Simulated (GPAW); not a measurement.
# AlCo (Pm-3m) in GPAW: equation of state with r2SCAN

Aim: the equation of state of AlCo with r2SCAN.

Everything below comes from runs of GPAW 26.7.0. Logs are shortened: lines on timing, memory, paths and dates and some standing lists are left out, and cuts for length are marked. The log counts tension as positive stress, the text compression.

### Step 1. Starting point

The structure is cubic, space group Pm-3m (No. 221). The conventional cell has a = 2.819 Å, b = 2.819 Å, c = 2.819 Å, α = 90.00°, β = 90.00°, γ = 90.00°. Co (site symmetry m-3m) has 8 Al at 2.44 Å as nearest neighbours. Al (site symmetry m-3m) has 8 Co at 2.44 Å as nearest neighbours.

The cell is a database's computed one.

### Step 2. Equation of state, r2SCAN, collinear spin, ferromagnetic start

Input file run.py:

```python
from ase import Atoms
from ase.eos import EquationOfState
from ase.io import Trajectory
from ase.units import GPa
from gpaw import GPAW, PW

atoms = Atoms(['Co', 'Al'],
              cell=[[2.81940321, 0.0, 0.0],
                    [0.0, 2.81940321, 0.0],
                    [0.0, 0.0, 2.81940321]],
              scaled_positions=[[0.5, 0.5, 0.5],
                                [0.0, 0.0, 0.0]],
              pbc=True)
atoms.set_initial_magnetic_moments([2.0, 0.0])

traj = Trajectory('eos.traj', 'w')
volumes, energies = [], []
for x in [0.94, 0.96, 0.98, 1.0, 1.02, 1.04, 1.06]:
    a = atoms.copy()
    a.set_cell(atoms.cell * x**(1 / 3), scale_atoms=True)
    calc = GPAW(mode=PW(600),
                xc='MGGA_X_R2SCAN+MGGA_C_R2SCAN',
                kpts={'size': (9, 9, 9), 'gamma': True},
                occupations={'name': 'fermi-dirac', 'width': 0.05},
                nbands=15,
                convergence={'density': 1e-05, 'energy': 1e-05},
                maxiter=150,
                txt=f'eos-{x:.2f}.txt')
    a.calc = calc
    energies.append(a.get_potential_energy(force_consistent=True))
    volumes.append(a.get_volume())
    p = -a.get_stress()[:3].mean() / GPa
    calc.write(f'eos-{x:.2f}.gpw')
    traj.write(a)
    print(f'{x:.2f} {volumes[-1]:10.4f} A^3 {energies[-1]:14.6f} eV {p:9.3f} GPa', flush=True)

v0, e0, B = EquationOfState(volumes, energies, eos='birchmurnaghan').fit()
print(f'V0 = {v0:.4f} A^3, E0 = {e0:.6f} eV, B0 = {B / GPa:.2f} GPa')
```

Potentials or basis: GPAW PAW data sets (gpaw-data 1.2.1), pw.

Started as:

```sh
OMP_NUM_THREADS=1 python run.py
```

Output:

```text
__  _  _
 | _ |_)|_||  |
 |__||  | ||/\| - 26.7.0

Input parameters:
  mode=PW(ecut=600.0),
  convergence={'density': 1e-05, 'energy': 1e-05},
  kpts=MonkhorstPack(size=(9, 9, 9), gamma=True),
  maxiter=150,
  nbands=15,
  occupations=Occupations(name='fermi-dirac', width=0.05),
  xc=XC(name='MGGA_X_R2SCAN+MGGA_C_R2SCAN')

Diagonalizing LCAO Hamiltonian
Converting LCAO to pw mode
   .------.
  /|      |
 * |      |
 | .-Co---.
 |/      /
 Al-----*

Atoms  # Å, Bohr magnetons
|   | symbol |        x |        y |        z |    initial magnetic moments |
|---|--------|----------|----------|----------|-----------------------------|
| 0 |     Co | 1.390649 | 1.390649 | 1.390649 | ( 0.0000,  0.0000,  2.0000) |
| 1 |     Al | 0.000000 | 0.000000 | 0.000000 | ( 0.0000,  0.0000,  0.0000) |

Unit cell  # Å
| periodic |        x |        y |        z |  lengths |    angles |
|----------|----------|----------|----------|----------|-----------|
|      yes | 2.781298 | 0.000000 | 0.000000 | 2.781298 | 90.000000 |
|      yes | 0.000000 | 2.781298 | 0.000000 | 2.781298 | 90.000000 |
|      yes | 0.000000 | 0.000000 | 2.781298 | 2.781298 | 90.000000 |

Number of symmetries: 48
Symmetry operations  # r_c * U_cc + t_c -> r_c
|    | kind |            matrix            |
|----|------|------------------------------|
|  0 |  E   |  1, 0, 0,  0, 1, 0,  0, 0, 1 |
|  1 |  σ   |  1, 0, 0,  0, 1, 0,  0, 0,-1 |
|  2 |  σ   |  1, 0, 0,  0, 0, 1,  0, 1, 0 |
|  3 |  C4  |  1, 0, 0,  0, 0, 1,  0,-1, 0 |
|  4 |  C4  |  1, 0, 0,  0, 0,-1,  0, 1, 0 |
|  5 |  σ   |  1, 0, 0,  0, 0,-1,  0,-1, 0 |
|  6 |  σ   |  1, 0, 0,  0,-1, 0,  0, 0, 1 |
|  7 |  C2  |  1, 0, 0,  0,-1, 0,  0, 0,-1 |
|  8 |  σ   |  0, 1, 0,  1, 0, 0,  0, 0, 1 |
|  9 |  C2  |  0, 1, 0,  1, 0, 0,  0, 0,-1 |
| 10 |  C3  |  0, 1, 0,  0, 0, 1,  1, 0, 0 |
| 11 |  S6  |  0, 1, 0,  0, 0, 1, -1, 0, 0 |
| 12 |  S6  |  0, 1, 0,  0, 0,-1,  1, 0, 0 |
| 13 |  C3  |  0, 1, 0,  0, 0,-1, -1, 0, 0 |
| 14 |  C4  |  0, 1, 0, -1, 0, 0,  0, 0, 1 |
| 15 |  S4  |  0, 1, 0, -1, 0, 0,  0, 0,-1 |
| 16 |  C3  |  0, 0, 1,  1, 0, 0,  0, 1, 0 |
| 17 |  S6  |  0, 0, 1,  1, 0, 0,  0,-1, 0 |
| 18 |  σ   |  0, 0, 1,  0, 1, 0,  1, 0, 0 |
| 19 |  C4  |  0, 0, 1,  0, 1, 0, -1, 0, 0 |
| 20 |  C2  |  0, 0, 1,  0,-1, 0,  1, 0, 0 |
| 21 |  S4  |  0, 0, 1,  0,-1, 0, -1, 0, 0 |
| 22 |  S6  |  0, 0, 1, -1, 0, 0,  0, 1, 0 |
| 23 |  C3  |  0, 0, 1, -1, 0, 0,  0,-1, 0 |
| 24 |  S6  |  0, 0,-1,  1, 0, 0,  0, 1, 0 |
| 25 |  C3  |  0, 0,-1,  1, 0, 0,  0,-1, 0 |
| 26 |  C4  |  0, 0,-1,  0, 1, 0,  1, 0, 0 |
| 27 |  σ   |  0, 0,-1,  0, 1, 0, -1, 0, 0 |
| 28 |  S4  |  0, 0,-1,  0,-1, 0,  1, 0, 0 |
| 29 |  C2  |  0, 0,-1,  0,-1, 0, -1, 0, 0 |
| 30 |  C3  |  0, 0,-1, -1, 0, 0,  0, 1, 0 |
| 31 |  S6  |  0, 0,-1, -1, 0, 0,  0,-1, 0 |
| 32 |  C4  |  0,-1, 0,  1, 0, 0,  0, 0, 1 |
| 33 |  S4  |  0,-1, 0,  1, 0, 0,  0, 0,-1 |
[... 121 lines left out ...]
  Maximum mixing coefficient: 0.75
  Old densities: 10
  SVD Regularization: 0.005
  Good broyden scale: 1.0
  Trust region scale: 1.0
  Backstep threshold: 4.0
  History deletion threshold: 6.0
  Fourier metric: weight=20.0, sigma=0.015

occupation numbers:
  Fermi-Dirac:
    width: 0.0500  # eV

poisson solver:
  ecut: 4800.0  # eV

xc functional:
  name: MGGA_X_R2SCAN+MGGA_C_R2SCAN with 2 nearest neighbor stencil

convergence criteria:
- Maximum integral of absolute [dens]ity change: 1e-05 electrons / valence electron
- Maximum [total energy] change in last 3 cyles: 1e-05 eV / valence electron
- Maximum integral of absolute [eigenst]ate change: 4e-08 eV^2 / valence electron
maximum number of iterations: 150

SCF iterations
|iter     | |      energy | eigst |  dens |  magmom |
|---------|-|-------------|-------|-------|---------|
|iter:   1| |  -20.065027 | +0.58 |       |  +2.0067|
|iter:   2| |  -20.805037 | -1.18 | -0.85 |  +1.9537|
|iter:   3| |  -21.152520 | -1.73 | -0.87 |  +1.1329|
|iter:   4| |  -21.232397 | -1.95 | -1.07 |  +0.3268|
|iter:   5| |  -21.264247 | -2.56 | -1.13 |  +0.4299|
|iter:   6| |  -21.290699 | -2.99 | -1.42 |  +0.1118|
|iter:   7| |  -21.308834 | -3.03 | -1.62 |  +0.2745|
|iter:   8| |  -21.315545 | -3.82 | -1.96 |  +0.1511|
|iter:   9| |  -21.322786 | -3.78 | -2.18 |  +0.1435|
|iter:  10| |  -21.327902 | -3.92 | -2.43 |  +0.0780|
|iter:  11| |  -21.328967 | -4.41 | -2.91 |  +0.0786|
|iter:  12| |  -21.329441 | -4.57 | -3.08 |  +0.0642|
|iter:  13| |  -21.329779 | -4.78 | -3.32 |  +0.0514|
|iter:  14| |  -21.330094 | -5.02 | -3.28 |  +0.0377|
|iter:  15| |  -21.330230 | -5.49 | -3.32 |  +0.0317|
|iter:  16| |  -21.330492 | -4.53 | -3.38 |  +0.0065|
|iter:  17| |  -21.330538 | -5.65 | -3.56 |  +0.0077|
|iter:  18| |  -21.330546c| -5.32 | -3.81 |  -0.0026|
|iter:  19| |  -21.330560c| -6.24 | -3.99 |  -0.0023|
|iter:  20| |  -21.330560c| -6.34 | -4.06 |  +0.0011|
|iter:  21| |  -21.330560c| -7.12 | -4.12 |  +0.0025|
|iter:  22| |  -21.330561c| -7.07 | -4.25 |  +0.0008|
|iter:  23| |  -21.330561c| -7.27 | -4.89 |  -0.0001|
|iter:  24| |  -21.330561c| -7.55c| -5.20c|  -0.0001|

Converged in 24 steps
Energy contributions relative to reference atoms: (reference = -44506.133171)

Energy contributions:
  Kinetic:          25.627177
  Coulomb:         -18.723084
  Zero:             -0.094296
  External:          0.000000
  Xc:              -28.137954
  Entropy:          -0.004808
  Spinorbit:         0.000000
  ----------------------------
  Free energy:     -21.332965
  Extrapolated:    -21.330561

dipole moment: (-4.731707, -4.731707, -4.731707)  # |e|*Ang

Total magnetic moment: (0.000000, 0.000000, -0.000106)

Local magnetic moments
|        x |        y |         z |
|----------|----------|-----------|
| 0.000000 | 0.000000 | -0.000173 |  # Co   0
| 0.000000 | 0.000000 |  0.000036 |  # Al   1

Fermi level: 11.109
Eigenvalues  # (at kpt = [0.000, 0.000, 0.000])
| band index |      eig [eV] | occ [0-1] |      eig [eV] | occ [0-1] |
|------------|---------------|-----------|---------------|-----------|
|          0 |        -1.256 |     1.000 |        -1.256 |     1.000 |
|          1 |         7.630 |     1.000 |         7.630 |     1.000 |
|          2 |         7.630 |     1.000 |         7.630 |     1.000 |
|          3 |         9.926 |     1.000 |         9.926 |     1.000 |
|          4 |         9.926 |     1.000 |         9.926 |     1.000 |
|          5 |         9.926 |     1.000 |         9.926 |     1.000 |
|          6 |        17.737 |     0.000 |        17.737 |     0.000 |
|          7 |        17.737 |     0.000 |        17.737 |     0.000 |
|          8 |        17.737 |     0.000 |        17.737 |     0.000 |
|          9 |        20.424 |     0.000 |        20.424 |     0.000 |
|         10 |        20.424 |     0.000 |        20.424 |     0.000 |
|         11 |        28.941 |     0.000 |        28.941 |     0.000 |
|         12 |        34.820 |     0.000 |        34.820 |     0.000 |
|         13 |        34.820 |     0.000 |        34.820 |     0.000 |
|         14 |        34.820 |     0.000 |        34.820 |     0.000 |

No gap
No difference between direct/indirect transitions

Stress tensor  # eV/Ang^3
|         x |         y |         z |
|-----------|-----------|-----------|
| -0.067752 |  0.000000 |  0.000000 |
|  0.000000 | -0.067752 |  0.000000 |
|  0.000000 |  0.000000 | -0.067752 |

# Writing to eos-0.96.gpw (mode='')
```

eos-0.98.txt:

```text
SCF iterations
|iter     | |      energy | eigst |  dens |  magmom |
|---------|-|-------------|-------|-------|---------|
|iter:   1| |  -20.130766 | +0.56 |       |  +2.0067|
|iter:   2| |  -20.855834 | -1.18 | -0.85 |  +1.9547|
|iter:   3| |  -21.175645 | -1.75 | -0.87 |  +1.1867|
|iter:   4| |  -21.472304 | -1.59 | -1.06 |  +0.3779|
[... 67 lines left out ...]
|         13 |        34.263 |     0.000 |        34.263 |     0.000 |
|         14 |        34.263 |     0.000 |        34.263 |     0.000 |

No gap
No difference between direct/indirect transitions

Stress tensor  # eV/Ang^3
|         x |         y |         z |
|-----------|-----------|-----------|
| -0.037165 | -0.000000 |  0.000000 |
| -0.000000 | -0.037165 |  0.000000 |
|  0.000000 |  0.000000 | -0.037165 |

# Writing to eos-0.98.gpw (mode='')
```

Run time: 15 min. Hardware: 1 thread of Arm Neoverse V1, shared host; peak memory 0.72 GiB.

Results:

```
Equilibrium volume : 11.33 Å³/atom (rough: see the caveat)
Bulk modulus       : 199 GPa (rough)
```

Energy against volume, from the lowest point:
| volume (Å³/atom) | energy (meV/atom) |
| --- | --- |
| 10.533 | 39.17 |
| 10.758 | 19.22 |
| 10.982 | 6.48 |
| 11.206 | 0.42 |
| 11.430 | 0.00 |
| 11.654 | 4.84 |
| 11.878 | 14.62 |

Caveat: the PAW data sets were made with another functional, which shifts forces and pressure a little.
